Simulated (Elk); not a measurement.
Momentum density of ZrSe2 (P-3m1)

```
CELL_PARAMETERS angstrom
3.79800 0.00000 0.00000
-1.89900 3.28916 0.00000
0.00000 0.00000 6.19200
ATOMIC_POSITIONS crystal
Zr 0.00000 0.00000 0.00000
Se 0.33333 0.66667 0.25000
Se 0.66667 0.33333 0.75000
```

Level of theory, where no other is named: PBEsol, all-electron APW+lo in Elk 11.2.3 with local patches, scalar-relativistic. k mesh 8×8×4, Fermi-Dirac smearing of 0.027 eV, RKmax 7.5. Cell and positions are as listed in the database, not relaxed.

The momentum density of the 44 electrons in bands (cores left out) is summed up to 8 bohr⁻¹ and integrated over planes: J(p) = ∬ ρ(p) d²p⊥, in electrons a cell per bohr⁻¹, impulse approximation, no correlation correction.

Task: What are the directional profiles (Cartesian directions)?

Result: 

```tsv
p (bohr⁻¹)	J[x]	J[y]	J[z]
0.00	14.710	14.768	14.477
0.25	14.164	14.116	14.062
0.50	12.256	12.381	12.493
0.75	9.597	9.412	9.440
1.00	6.173	6.283	6.282
1.25	4.374	4.386	4.447
1.50	3.400	3.432	3.468
1.75	2.916	2.899	2.889
2.00	2.543	2.526	2.521
2.25	2.242	2.253	2.248
2.50	2.027	2.028	2.028
2.75	1.832	1.834	1.833
3.00	1.654	1.655	1.655
3.25	1.491	1.488	1.487
3.50	1.333	1.331	1.331
3.75	1.178	1.182	1.182
4.00	1.041	1.040	1.042
```

Task: How many electrons have |p| along the first direction under 4 bohr⁻¹, and how large is the anisotropy?

Result: Twice the area under J[x] is 37.53 (the cutoff trims the planes, and the coarse grid in p adds an error of a per cent or so) of 44; the rest lies at higher momentum, in the tails that orthogonality to the cores and any tightly bound shells give, or beyond the cutoff. Against J[x], the largest difference is J[z] − J[x] near p = 0.50, 0.238, or 1.6 % of J(0).

Limits of these numbers: the listed cell is idealised, measured hot or off later refinements; this read-out of Elk was held against a second program or published values on a few crystals only; momentum cutoff trims the tails of tight shells.

Time and hardware: the Elk run behind this (3 atoms in its input) took 5.8 min (wall time) on 2 threads of Arm Neoverse N1. Launch command: `OMP_NUM_THREADS=2 elk`. The host was shared with other jobs.
